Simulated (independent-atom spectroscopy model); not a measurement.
Simulated without chemical shifts from Dirac-Slater cross sections, dipole angular factors and TPP-2M paths; analyser transmission is flat. The TPP-2M gap parameter is set to 0, which shortens the paths if the solid is an insulator. At this photon energy non-dipole terms are ignored and TPP-2M is extrapolated. Listed are full shells bound by more than 14 eV, with kinetic energy above 150 eV and area above 1 % of the strongest (a doublet is listed only if both partners pass the cuts on binding and kinetic energy, and then whole if its stronger partner passes 1 %); Auger lines and the 2s levels of N, O and F are left out, and shallow levels are bands in real solids. Conditions: photon energy 2984.3 eV, 60° between source and analyser; density 3.502 g/cm³.

Task: Every element of the compound shows at least one peak. Which elements are present, and in what ratio?

```
binding energy (eV)  relative intensity
               20.1                 1.1
               21.6                0.59
               99.2                 3.2
               99.8                 1.6
              134.2                 2.9
              136.0                 2.0
              149.7                11.8
              270.0                 8.9
              280.3                 4.7
              358.7                 5.4
              401.6                19.2
             1839.0               100.0
             1940.0                34.8
             2007.0                17.6
             2216.0                10.7
```

In this model the signal per atom, relative to the largest, is 1.00 for the peak at 1940.0, 0.480 for the peak at 1839.0, 0.0691 for the peak at 401.6.

Result: SrSi₆N₈. Assignments: 20.1 Sr 4p3/2, 21.6 Sr 4p1/2, 99.2 Si 2p3/2, 99.8 Si 2p1/2, 134.2 Sr 3d5/2, 136.0 Sr 3d3/2, 149.7 Si 2s, 270.0 Sr 3p3/2, 280.3 Sr 3p1/2, 358.7 Sr 3s, 401.6 N 1s, 1839.0 Si 1s, 1940.0 Sr 2p3/2, 2007.0 Sr 2p1/2, 2216.0 Sr 2s. Intensity over signal per atom gives Sr 34.8/1.00 ≈ 35, Si 100.0/0.480 ≈ 210, N 19.2/0.0691 ≈ 280, in the ratio 1 : 6 : 8.
